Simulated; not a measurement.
YSi:

```
CELL_PARAMETERS angstrom
2.14330 -5.28377 0.00000
2.14330 5.28377 0.00000
0.00000 0.00000 3.83365
ATOMIC_POSITIONS crystal
Y 0.85937 0.14063 0.25000
Y 0.14063 0.85937 0.75000
Si 0.57552 0.42448 0.25000
Si 0.42448 0.57552 0.75000
```

The cell is a database's computed one.

| Quantity | Value |
| --- | --- |
| Program | unnamed code |
| Task | relaxation of cell and atoms |
| Functional | revPBE |
| Dispersion | D3(BJ) |
| Potentials or basis | built-in PAW |
| Cutoff | 420 eV (not typed: the program's choice for these potentials) |
| k mesh | 7 × 7 × 7 |
| Occupations | fermi-dirac, width 0.05 eV |
| Spin | no spin polarisation |

At the start: volume 21.71 Å³/atom.

How do energy, volume and symmetry change on relaxing?

It ends after 6 steps and the volume is 20.71 Å³/atom (-4.6 %); space group Cmcm (No. 63, to 0.05 Å).

Step by step:
| step | energy change (eV) | largest force (eV/Å) | volume (Å³) |
| --- | --- | --- | --- |
| 1 | 0.0000 | 0.0671 | 86.83 |
| 2 | -0.0531 | 0.0621 | 83.24 |
| 3 | -0.0540 | 0.0405 | 83.04 |
| 4 | -0.0543 | 0.0119 | 82.86 |
| 5 | -0.0544 | 0.0009 | 82.85 |
| 6 | -0.0541 | 0.0009 | 82.85 |

Final structure:
```
Y Si
1.0
     2.10769   -5.19684    0.00000
     2.10769    5.19684    0.00000
     0.00000    0.00000    3.78192
Y Si
2 2
Cartesian
  2.1077 -3.7303 0.9455
  2.1077 3.7303 2.8364
  2.1077 -0.7915 0.9455
  2.1077 0.7915 2.8364
```

Caveat: the plane-wave basis is chosen anew once the cell has moved, so the energies of steps on either side of that aren't comparable; the PAW data sets come from PBE, with cores solved anew for the run's functional, which leaves a small shift of forces and pressure.

Cost: the revPBE+D3(BJ) cell relaxation behind this (4 atoms in its input) took 13 s on 2 threads of Intel Xeon Platinum 8488C (Sapphire Rapids), with a peak memory of 0.49 GiB. Launch command: `dft run input.yaml --threads 2 --pin off --max-ram 5632MiB --backend cpu --events-out ev --progress --plain --runs-dir out`. The host was shared, so the time is rough. The program was a development build.
